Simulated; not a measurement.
Here is a calculation.

File input.yaml:

```yaml
crystal:
  lattice:
    - [3.99680262, 0.0, 0.0]
    - [0.0, 2.26940313, 3.0597332]
    - [0.0, -2.26940313, 3.0597332]
  atoms:
    - { symbol: La, position: [0.0, 0.00053969, 0.00053969] }
    - { symbol: Ni, position: [0.5, 0.61157844, 0.61157844], spin: 1.0 }
    - { symbol: C, position: [0.5, 0.15180245, 0.45107842] }
    - { symbol: C, position: [0.5, 0.45107842, 0.15180245] }
hamiltonian:
  xc: revpbe
  pseudopotentials: { kind: paw }
magnetization:
  spin_polarized: true
kpoints:
  mp_grid: { grid: [7, 7, 7] }
  band_path:
    path:
      - [[0.0, 0.0, 0.0], [0.0, 0.3875296032, -0.3875296032], [0.0, 0.0, -0.5], [-0.5, 0.0, -0.5], [-0.5, 0.3875296032, -0.3875296032], [-0.5, 0.0, 0.0], [0.0, 0.0, 0.0], [0.0, -0.5, -0.5], [0.0, -0.3875296032, -0.6124703968], [-0.5, -0.3875296032, -0.6124703968], [-0.5, -0.5, -0.5], [0.0, -0.5, -0.5]]
      - [[-0.5, 0.0, 0.0], [-0.5, -0.5, -0.5]]
    npoints: 14
scf:
  occupations: { method: fermi_dirac, width: 0.05 }
  n_extra_bands: 10
output:
  forces: true
  stress: true
  eigenvalues: true
  fatbands: true
```

Potentials or basis: built-in PAW.

Command:

```bash
$ dft run input.yaml --threads 2 --pin off --max-ram 5632MiB --backend cpu --events-out ev --progress --plain --runs-dir out
```

**Question.** What does it give for the net moment?

**Answer.** 0.00 μB per cell.

**Question.** What does it give for the absolute moment?

**Answer.** 0.00 μB per cell.

Levels at the corners of the path, in eV from the Fermi level:
Spin up:
| point | band 15 | band 16 | band 17 | band 18 | band 19 | band 20 | band 21 | band 22 |
| --- | --- | --- | --- | --- | --- | --- | --- | --- |
| Γ | -2.59 | -2.26 | -1.69 | -1.00 | 0.35 | 0.49 | 0.88 | 1.98 |
| X | -2.94 | -2.60 | -2.31 | -1.23 | 0.19 | 1.48 | 1.91 | 2.02 |
| S | -2.54 | -2.51 | -2.01 | -1.32 | 0.15 | 0.68 | 2.05 | 2.13 |
| R | -2.44 | -2.06 | -1.76 | -1.34 | -0.60 | 1.62 | 1.79 | 2.24 |
| A | -2.75 | -2.30 | -1.98 | -1.65 | 0.09 | 1.59 | 2.15 | 2.23 |
| Z | -2.47 | -2.21 | -1.94 | -0.78 | -0.51 | 0.02 | 0.90 | 2.06 |
| Γ | -2.59 | -2.26 | -1.69 | -1.00 | 0.35 | 0.49 | 0.88 | 1.98 |
| Y | -3.23 | -3.01 | -2.09 | -1.21 | 1.22 | 1.32 | 1.73 | 2.09 |
| X1 | -2.94 | -2.60 | -2.31 | -1.23 | 0.19 | 1.48 | 1.91 | 2.02 |
| A1 | -2.75 | -2.30 | -1.98 | -1.65 | 0.09 | 1.59 | 2.15 | 2.23 |
| T | -2.61 | -2.08 | -1.97 | -1.58 | -0.23 | 1.69 | 2.16 | 2.24 |
| Y | -3.23 | -3.01 | -2.09 | -1.21 | 1.22 | 1.32 | 1.73 | 2.09 |
| Z | -2.47 | -2.21 | -1.94 | -0.78 | -0.51 | 0.02 | 0.90 | 2.06 |
| T | -2.61 | -2.08 | -1.97 | -1.58 | -0.23 | 1.69 | 2.16 | 2.24 |
Spin down:
```tsv
point	band 14	band 15	band 16	band 17	band 18	band 19	band 20	band 21	band 22	band 23
Γ	-3.23	-2.59	-2.26	-1.69	-1.00	0.35	0.49	0.88	1.98	2.36
X	-2.99	-2.94	-2.60	-2.31	-1.23	0.19	1.48	1.91	2.02	2.24
S	-3.37	-2.54	-2.51	-2.01	-1.32	0.15	0.68	2.05	2.13	2.40
R	-3.41	-2.44	-2.06	-1.76	-1.34	-0.60	1.62	1.79	2.24	2.24
A	-2.94	-2.75	-2.30	-1.98	-1.65	0.09	1.59	2.15	2.23	2.25
Z	-2.89	-2.47	-2.21	-1.94	-0.78	-0.51	0.02	0.90	2.06	2.33
Γ	-3.23	-2.59	-2.26	-1.69	-1.00	0.35	0.49	0.88	1.98	2.36
Y	-3.33	-3.23	-3.01	-2.09	-1.21	1.22	1.32	1.73	2.09	2.16
X1	-2.99	-2.94	-2.60	-2.31	-1.23	0.19	1.48	1.91	2.02	2.24
A1	-2.94	-2.75	-2.30	-1.98	-1.65	0.09	1.59	2.15	2.23	2.25
T	-3.37	-2.61	-2.08	-1.97	-1.58	-0.23	1.69	2.16	2.24	2.26
Y	-3.33	-3.23	-3.01	-2.09	-1.21	1.22	1.32	1.73	2.09	2.16
Z	-2.89	-2.47	-2.21	-1.94	-0.78	-0.51	0.02	0.90	2.06	2.33
T	-3.37	-2.61	-2.08	-1.97	-1.58	-0.23	1.69	2.16	2.24	2.26
```

Caveat: spin-orbit coupling is left out, which moves the levels of the heavy elements; the starting moments weren't kept.

Time and hardware: the revPBE band structure behind this (4 atoms in its input) took 29 s of wall time on 2 threads of Intel Xeon Platinum 8175M (Skylake/Cascade Lake), with a peak memory of 0.56 GiB. The host was shared, so the time is rough. The program was a development build.
